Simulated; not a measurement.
The system is LaCoO3.

```
CELL_PARAMETERS angstrom
2.71067 1.56500 4.32848
-2.71067 1.56500 4.32848
0.00000 -3.13001 4.32848
ATOMIC_POSITIONS crystal
La 0.75000 0.75000 0.75000
La 0.25000 0.25000 0.25000
Co 0.50000 0.50000 0.50000
Co 0.00000 0.00000 0.00000
O 0.69785 0.25000 0.80215
O 0.25000 0.80215 0.69785
O 0.80215 0.69785 0.25000
O 0.30215 0.75000 0.19785
O 0.75000 0.19785 0.30215
O 0.19785 0.30215 0.75000
```

Base run:

* Program: an electronic-structure code
* Functional: PBEsol
* Potentials or basis: built-in PAW
* Cutoff: 420 eV (not typed: the program's choice for these potentials)
* k mesh: 6 × 6 × 6
* Occupations: fermi-dirac, width 0.05 eV
* Spin: collinear spin, ferromagnetic start
* Starting moments: [0.0, 0.0, 2.0, 2.0, 0.0, 0.0, 0.0, 0.0, 0.0, 0.0] μB

Its results: band gap on the k mesh none (metal or under the smearing width); pressure -1.8 GPa; net moment 2.76 μB per cell; largest force 0.025 eV/Å.

Q: The run is repeated on the same cell with these changes: functional from PBEsol to revPBE. What comes out?

A: Band gap on the k mesh none (metal or under the smearing width); pressure 7.9 GPa; net moment 0.02 μB per cell; largest force 0.205 eV/Å.

revPBE binds less tightly than PBEsol, so the same cell stands under more pressure.

Caveats: spin-orbit coupling is left out, which moves the levels of the heavy elements; semilocal functionals often make such compounds metallic where correlation or magnetic order opens a gap, which also shifts bond lengths; the PAW data sets come from PBE, with cores solved anew for the run's functional, which leaves a small shift of forces and pressure; the starting moments weren't kept (some runs).

Wall time of the runs with 10 atoms in the input: PBEsol band structure, 51 s; revPBE band structure, 7.8 min. They ran on 4 threads of Intel Xeon at 2.7 GHz. Launch command: `dft run input.yaml --threads 4 --pin off --max-ram 11264MiB --backend cpu --events-out ev --progress --plain --runs-dir out`. The times give a sense of scale, and aren't a controlled comparison. The hosts were shared with other jobs. The program was a development build.
